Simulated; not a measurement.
**CaMnSi (P4/nmm): electronic heat capacity from the density of states**

The calculation used DFT PBE, scalar-relativistic, plane waves, PAW.

Settings: cutoff 420 eV, Γ-centred mesh 10×10×6 on the computed 6-atom cell, Gaussian smearing of 0.10 eV; collinear spin from starting moments 0 0 2.22 2.22 0 0 μB.

Relaxed cell: P4/nmm, a = 3.935 Å, b = 3.935 Å, c = 7.742 Å, α = 90.00°, β = 90.00°, γ = 90.00°, 6 atoms in the primitive cell. Whether it is the stable form of this composition wasn't checked.

The density of states at the Fermi level is 4.125 states/eV in the cell of 6 atoms (2 formula units; both spins, tetrahedra on a 15×15×9 mesh). The run ends with a moment of 3.94 μB a cell (largest on a site 2.02 μB), and the figure is for this state; a paramagnetic sample can have a quite different one. Another magnetic order, if the compound takes it, can change N(E_F) and the shape of the cell a good deal.

What Sommerfeld coefficient does this give?

Per formula unit N(E_F) = 2.063 states/eV. γ = (π²/3) k_B² N(E_F) N_A = 2.357 mJ/(mol K²) per state/eV, so γ = 4.9 mJ/(mol K²), a mole of formula units. This is the bare band result: a measured γ of the same phase and magnetic order is as a rule larger by a factor 1 + λ from phonons and spin fluctuations. N(E_F) at one energy is sensitive to the mesh where the density of states has sharp peaks.

Only parallel moments were tried here.

Only this magnetic start was tried.

Cost: 1 run of about 4.2 core-minutes, on Intel Xeon Platinum 8375C (Ice Lake) (shared hosts).